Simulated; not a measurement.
# BePd (Pm-3m): a series of runs

One crystal, BePd, is run at these levels: PBE; tasks: relaxation of cell and atoms.

All numbers are computed with an electronic-structure code; they aren't measurements. Logs are shortened: lines on timing, memory, paths and dates and some standing lists are left out, and cuts for length are marked.

### 1 Starting point

Symmetry: Pm-3m, No. 221, cubic system. Conventional cell: a = 2.813 Å, b = 2.813 Å, c = 2.813 Å, α = 90.00°, β = 90.00°, γ = 90.00°. Pd (site symmetry m-3m) is surrounded by 8 Be at 2.44 Å. Be (site symmetry m-3m) has 8 Pd at 2.44 Å as nearest neighbours.

### 2 Relaxation of cell and atoms, PBE

Contents of input.yaml:

```yaml
crystal:
  lattice:
    - [2.813, 0.0, 0.0]
    - [0.0, 2.813, 0.0]
    - [0.0, 0.0, 2.813]
  atoms:
    - { symbol: Pd, position: [0.5, 0.5, 0.5] }
    - { symbol: Be, position: [0.0, 0.0, 0.0] }
hamiltonian:
  xc: pbe
  pseudopotentials: { kind: paw }
kpoints:
  mp_grid: { grid: [9, 9, 9] }
scf:
  occupations: { method: fermi_dirac, width: 0.05 }
output:
  forces: true
  stress: true
  eigenvalues: true
relax:
  f_tol: 0.01
  max_steps: 40
  cell: { stress_tol: 0.05 }
```

Potentials or basis: built-in PAW.

On the command line:

```console
dft run input.yaml --threads 2 --pin off --max-ram 5632MiB --backend cpu --events-out ev --progress --plain --runs-dir out
```

The program printed:

```text
Warning: RAYON_NUM_THREADS=2 ignored (pool sized by the plan → 2); use --threads N
Engine: dft, x86_64-unknown-linux-gnu
Pseudopotentials: kind: paw
Pseudopotential: Pd, paw, valence charge 18, recommended cutoff 420 eV (normal), Pd.paw
Pseudopotential: Be, paw, valence charge 2, recommended cutoff 420 eV (normal), Be.paw
Functional definition: PBE
  parameter kappa = 0.804
  parameter beta = 0.06672455060314922
  exchange = pbe_x(kappa = kappa, mu = beta*pi^2/3)
  correlation = pbe_c(beta = beta)
Crystal: 2 atoms, lattice volume = 22.259 Å³
Basis set: ecut = 420 eV, 461 PW (Γ), exchange–correlation on 40×40×40 points (8 copies of the dense FFT grid, shifted against one another)
Bands: 14, of which v1, the nominal top of the filled ones, is band 10 counted from 1 (9 counted from 0)
Symmetry: 48 space group operations
Space group: Pm-3m (ITA 221), of the structure as read, at distance tolerance 2.8e-5 Å
k-points: 35 of 729
Non-local potential: Pd, projectors of the file, l = 0: 2, l = 1: 2, l = 2: 2, l = 3: 1
Non-local potential: Be, projectors of the file, l = 0: 2, l = 1: 2, l = 2: 1
PAW form: soft (Blöchl's): semilocal exchange-correlation on the pseudo side does not see the compensation charge
PAW one-centre angular grid: Pd, 590 points (default); XC on 64 Gauss nodes
PAW one-centre angular grid: Be, 110 points (default); XC on 64 Gauss nodes
Initial density: superposition of atomic densities (neutral atoms: chi_scale 0, normalization atom), corrected by the library's trained network
Initial wavefunctions: pseudopotential atomic-orbital guess
Functional: x = pbe(κ = 0.804, μ = 0.2195149727645171), c = pbe(β = 0.06672455060314922)
SCF iter   1: F=—  HF=-7066.767359 eV  |F-HF|=—  |Δ(HF+E_count)|=         —  Δρ=2.51e-3  dr2=9.80e-4  ethr=1.77e-3  ⟨swp⟩=5.5  Hψ=2777  notcnv=0
preconditioner: auto → none  [insulator: Δε(μ)=0.202 eV  Ē_g=10.761 eV  σ=0.050 eV  W_gap=0.61  n_scr=6 (ndim 8)  ℏωp=27.3 eV  f_vac=0.000  D(μ)=0.87/eV (n_scr^D=6)  ε∞_Penn≈7.4]
SCF iter   2: F=—  HF=-7066.767081 eV  |F-HF|=—  |Δ(HF+E_count)|=   2.78e-4  Δρ=1.13e-3  dr2=1.38e-4  ethr=4.90e-6  ⟨swp⟩=1.4  Hψ=807  notcnv=0
SCF iter   3: F=—  HF=-7066.767089 eV  |F-HF|=—  |Δ(HF+E_count)|=   8.33e-6  Δρ=1.43e-4  dr2=1.07e-6  ethr=6.88e-7  ⟨swp⟩=2.1  Hψ=593  notcnv=0
SCF iter   4: F=—  HF=-7066.767083 eV  |F-HF|=—  |Δ(HF+E_count)|=   6.33e-6  Δρ=2.52e-5  dr2=5.04e-8  ethr=5.33e-9  ⟨swp⟩=2.2  Hψ=690  notcnv=0
iter 5 did not close the SCF: its close was put off for the readings that it lacked (scf_convergence_deferred on its scf_iter line)
SCF iter   5: F=-7066.767083 eV  HF=-7066.767083 eV  |F-HF|=4.01e-9  |Δ(HF+E_count)|=   3.35e-8  Δρ=4.61e-6  dr2=4.91e-9  ethr=2.52e-10  ⟨swp⟩=2.3  Hψ=736  notcnv=0
SCF iter   6: F=-7066.767083 eV  HF=-7066.767083 eV  |F-HF|=4.55e-12  |Δ(HF+E_count)|=  8.22e-10  Δρ=4.86e-7  dr2=1.24e-11  ethr=2.45e-11  ⟨swp⟩=2.1  Hψ=1464  notcnv=0
SCF 1 converged in 6 iterations: F = -7066.767083 eV  dr2 = 1.24e-11
relax step   1: F+E_penalty+E_count = -7066.76708253 eV  Δ(F+E_penalty+E_count) = +0.000e0 eV  max|allowed force component| = 3.501e-30 eV/Å  Δτ_max = 0.0000 Å  P = +2.960 GPa  Ω = 22.259 Å³  (6 SCF iters, dr2 threshold 1.00e-7 eV, accepted)
Crystal: 2 atoms, lattice volume = 22.685 Å³
Initial density: handed on by an earlier stage of this run
[... 32 lines left out ...]
iter 5 did not close the SCF: its close was put off for the readings that it lacked (scf_convergence_deferred on its scf_iter line)
SCF iter   5: F=-7066.770410 eV  HF=-7066.770410 eV  |F-HF|=9.09e-13  |Δ(HF+E_count)|=  1.56e-10  Δρ=1.13e-7  dr2=2.77e-12  ethr=1.00e-12  ⟨swp⟩=1.4  Hψ=527  notcnv=0
SCF iter   6: F=-7066.770410 eV  HF=-7066.770410 eV  |F-HF|=1.82e-12  |Δ(HF+E_count)|=    0.00e0  Δρ=3.78e-8  dr2=3.42e-13  ethr=1.00e-12  ⟨swp⟩=3.0  Hψ=1807  notcnv=0
SCF 4 converged in 6 iterations: F = -7066.770410 eV  dr2 = 3.42e-13
relax step   4: F+E_penalty+E_count = -7066.77041037 eV  Δ(F+E_penalty+E_count) = -1.353e-4 eV  max|allowed force component| = 8.398e-30 eV/Å  Δτ_max = 0.0000 Å  P = -0.020 GPa  Ω = 22.627 Å³  stress off target by 1.96e-2 GPa  SCF on the basis re-selected at this cell (its energy is not comparable with the rows above)  (6 SCF iters)
basis re-selected at this cell: Δ(F+E_penalty+E_count) = -1.353e-4 eV, ΔP = -0.006 GPa vs the last step (what re-selecting the basis moved, of the pressure what is left beyond the Pulay correction that the steps carried, after the strain that the cell walked since its last selection, with what the two solves' SCF thresholds leave and, on support functions, any second-order correction that the steps lacked; it is no measure of the basis error at this ecutwfc). This SCF's stress stands 1.96e-2 GPa from its target on what of the cell is left free (relax.cell.stress_tol is 5.00e-2 GPa) and its largest allowed force component is 8.40e-30 eV/Å (relax.f_tol is 1.00e-2 eV/Å): within both
SCF converged after 6 iterations
Free energy (F): -7066.770410 eV
Harris-Foulkes:  -7066.770410 eV  (|F-HF|=1.82e-12)
Internal energy: -7066.763140 eV  (E = F + TS)
E sigma→0 (E₀):  -7066.766775 eV
Entropy (-TS):   -0.007270 eV (-3.635 meV/atom)
Fermi energy:    16.648416 eV
--- Per-component energies (eV) ---
  E_band       = -195.591730
  E_kinetic    = 533.602238
  E_local      = -2226.471225  (includes V_loc(G=0)·N_el)
  E_nonlocal   = 219.839288
  E_hartree    = 920.495719
  E_xc         = -189.157610
  E_vxc        = -233.463138  (∫ρ·V_xc dr)
  E_paw        = -3809.148811  (= ΣΔE_a)
  E_vpaw       = -330.090490  (= ΣTr[D̂ρ^β])
  E_aug_tail   = 0.000183  (compensation charges beyond the density's cutoff)
  E_ewald      = -2515.922923
  E_smearing   = -0.007270  (= −TS)
  E_closure    = -0.000000  (closes the sum)
  Σ components = -7066.770410   (vs F -7066.770410, Δ=0.00e0)
--- Forces (eV/Å), atoms counted from 1 ---
  atom   1  Pd    -0.00000000     0.00000000     0.00000000
  atom   2  Be    -0.00000000     0.00000000    -0.00000000
  max |Σ_I F_I| component: 1.69e-29 eV/Å
--- Stress (GPa, compression-positive) ---
       -0.019580       0.000000      -0.000000
        0.000000      -0.019580      -0.000000
       -0.000000      -0.000000      -0.019580
  P = ⅓ Tr σ = -0.0196 GPa (-0.196 kbar)
--- Band table (eV; the first three rows and the last of 35) ---
  k-point 0: bands = ["-68.7961", "-34.4376", "-34.4376", "-34.4376", "7.0324", "11.1067", "11.1067", "14.2679", "14.2679", "14.2679", "21.9119", "21.9119", "21.9119", "30.6898"]
  k-point 1: bands = ["-68.7946", "-34.4574", "-34.4359", "-34.4359", "7.2657", "11.1586", "11.2242", "14.0483", "14.0483", "14.2837", "21.0525", "22.3455", "22.3455", "30.3194"]
  k-point 2: bands = ["-68.7908", "-34.5074", "-34.4317", "-34.4317", "7.9127", "11.2936", "11.5243", "13.5578", "13.5578", "14.3241", "19.3123", "23.4743", "23.4743", "29.4472"]
  k-point 34: bands = ["-68.7593", "-34.5662", "-34.5658", "-34.5658", "10.3311", "10.4230", "10.4230", "15.1315", "15.1315", "20.0901", "21.3836", "21.7024", "21.7024", "24.0572"]
--- Relaxed structure (3 steps of the walk, 3 accepted, 1 SCFs on fresh bases) ---
  F+E_penalty+E_count = -7066.77041037 eV   max|allowed force component| = 8.398e-30 eV/Å   (the final SCF, on the basis selected at the relaxed cell)
  cell:  # Å, volume = 22.6275 Å³
    - [2.828429309329967, 2.8888949165808538e-34, 2.8888949165808538e-34]
    - [2.8888949165808538e-34, 2.828429309329967, -1.6450651608307639e-34]
    - [4.172848212839011e-34, -1.6450651608307639e-34, 2.828429309329967]
  atoms:
    - { symbol: Pd, position: [0.5, 0.5, 0.5] }
    - { symbol: Be, position: [0.0, -3.565902995733596e-37, -3.5659029957660283e-37] }
```

Run time: 1.4 s. Hardware: 2 threads of Intel Xeon 6975P-C (Granite Rapids), shared host; peak memory 0.31 GiB.

What came out:

| Property | Result |
| --- | --- |
| Free energy | -7066.7704 eV |
| Relaxed volume | 11.31 Å³/atom |
| Relaxed cell | a = 2.828 Å, b = 2.828 Å, c = 2.828 Å, α = 90.00°, β = 90.00°, γ = 90.00° |
| Space group after relaxing (to 0.05 Å) | Pm-3m (No. 221) |
| Energy gained by relaxing | 1.7 meV/atom |
| Ionic steps | 4 |
| Pressure after relaxing | 0.0 GPa |
| Band gap on the k mesh | none (metal or under the smearing width) |

The path:
```csv
step,energy change (eV),largest force (eV/Å),volume (Å³)
1,0.0000,0.0000,22.26
2,-0.0031,0.0000,22.68
3,-0.0032,0.0000,22.63
4,-0.0033,0.0000,22.63
```

Final structure:
```
Pd Be
1.0
     2.82843    0.00000    0.00000
     0.00000    2.82843    0.00000
     0.00000    0.00000    2.82843
Pd Be
1 1
Direct
  0.50000 0.50000 0.50000
  0.00000 0.00000 0.00000
```

Levels at points of the mesh, in eV from the Fermi level:
```csv
k point,band 6,band 7,band 8,band 9,band 10,band 11,band 12,band 13,band 14
"(0.00, 0.00, 0.00)",-5.54,-5.54,-2.38,-2.38,-2.38,5.26,5.26,5.26,14.04
```

Caveat: the plane-wave basis is chosen anew once the cell has moved, so the energies of steps on either side of that aren't comparable.

### 3 Relaxation of cell and atoms, PBE, target pressure 2 GPa, at which the enthalpy is minimised

Changes to input.yaml since step 2:

```diff
@@ -22,2 +22,2 @@
   max_steps: 40
-  cell: { stress_tol: 0.05 }
+  cell: { stress_tol: 0.05, p_target: 2.0 }
```

Potentials or basis: built-in PAW.

On the command line:

```console
dft run input.yaml --threads 2 --pin off --max-ram 5632MiB --backend cpu --events-out ev --progress --plain --runs-dir out
```

Wall time 1.4 s (2 threads of Intel Xeon 6975P-C (Granite Rapids), shared host); peak memory 0.32 GiB.

It converged, with:

```yaml
Free_energy: -7066.7689 eV
Relaxed_volume: 11.19 Å³/atom
Relaxed_cell: a = 2.818 Å, b = 2.818 Å, c = 2.818 Å, α = 90.00°, β = 90.00°, γ = 90.00°
Space_group_after_relaxing_to_0.05_Å: Pm-3m (No. 221)
Energy_change_on_relaxing_the_enthalpy_is_what_falls: -0.9 meV/atom
Ionic_steps: 4
Pressure_after_relaxing: 2.0 GPa
Band_gap_on_the_k_mesh: none (metal or under the smearing width)
```

Step by step:
| step | energy change (eV) | largest force (eV/Å) | volume (Å³) |
| --- | --- | --- | --- |
| 1 | 0.0000 | 0.0000 | 22.26 |
| 2 | -0.0020 | 0.0000 | 22.40 |
| 3 | -0.0017 | 0.0000 | 22.37 |
| 4 | -0.0018 | 0.0000 | 22.37 |

Final structure:
```
Pd Be
1.0
     2.81786    0.00000    0.00000
     0.00000    2.81786    0.00000
     0.00000    0.00000    2.81786
Pd Be
1 1
Cartesian
  1.4089 1.4089 1.4089
  0.0000 0.0000 0.0000
```

Levels at points of the mesh, in eV from the Fermi level:
```tsv
k point	band 8	band 9	band 10	band 11	band 12	band 13
(0.00, 0.00, 0.00)	-2.41	-2.41	-2.41	5.27	5.27	5.27
```

Caveat: the plane-wave basis is chosen anew once the cell has moved, so the energies of steps on either side of that aren't comparable. PBE usually gives volumes a little too large and moduli too small.
